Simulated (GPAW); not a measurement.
The system is Se.

```xyz
3
Lattice="4.3662 0.0000 0.0000 -2.1831 3.7812 0.0000 0.0000 0.0000 4.9536" Properties=species:S:1:pos:R:3 pbc="T T T"
Se    1.6910    2.9289    0.0000
Se    0.9841    0.0000    1.6512
Se   -0.4921    0.8523    3.3024
```

```yaml
Program: GPAW 26.7.0
Task: relaxation of cell and atoms
Functional: PBE
Dispersion: D3
Potentials_or_basis: GPAW PAW data sets (gpaw-data 1.2.1)
Cutoff: 600 eV
Basis: pw
k_mesh: 5 × 5 × 4
Occupations: fermi-dirac, width 0.05 eV
Spin: no spin polarisation
```

At the start: pressure 1.7 GPa; volume 27.26 Å³/atom.

**Question.** Where does the relaxation end?

**Answer.** Over 22 steps the energy falls by 11.2 meV/atom and the volume is 26.65 Å³/atom (-2.2 %); space group P3_121 (No. 152, to 0.05 Å).

The path:
```
step  energy change (eV)  largest force (eV/Å)  pressure (GPa)  volume (Å³)
   1              0.0000                0.3983            1.70        81.78
   2             -0.0072                0.3008            1.26        82.02
   3             -0.0154                0.1381            0.52        82.43
   4             -0.0184                0.0412           -0.32        82.91
   5             -0.0185                0.0386           -0.31        82.90
   6             -0.0187                0.0335           -0.30        82.88
   7             -0.0190                0.0264           -0.27        82.85
   8             -0.0193                0.0176           -0.24        82.80
   9             -0.0197                0.0076           -0.20        82.75
  10             -0.0201                0.0028           -0.16        82.70
  11             -0.0206                0.0128           -0.13        82.64
  12             -0.0212                0.0225           -0.10        82.57
  13             -0.0219                0.0308           -0.08        82.49
  14             -0.0227                0.0360           -0.08        82.40
  15             -0.0236                0.0370           -0.10        82.31
  16             -0.0248                0.0331           -0.14        82.20
  17             -0.0260                0.0253           -0.21        82.05
  18             -0.0274                0.0166           -0.28        81.86
  19             -0.0288                0.0122           -0.32        81.58
  20             -0.0304                0.0162           -0.31        81.18
  21             -0.0320                0.0284           -0.24        80.63
  22             -0.0336                0.0400           -0.14        79.95
```

Final structure:
```xyz
3
Lattice="4.2523 0.0000 0.0000 -2.1262 3.6826 0.0000 0.0000 0.0000 5.1057" Properties=species:S:1:pos:R:3 pbc="T T T"
Se    1.6304    2.8239    0.0000
Se    0.9915    0.0000    1.7019
Se   -0.4958    0.8587    3.4038
```

Caveat: the real-space grid changes only in steps as the cell moves.

The PBE+D3 cell relaxation behind this (3 atoms in its input) took 6.2 min on one thread of Arm Neoverse V2. The host was shared with other jobs, which can slow a run.
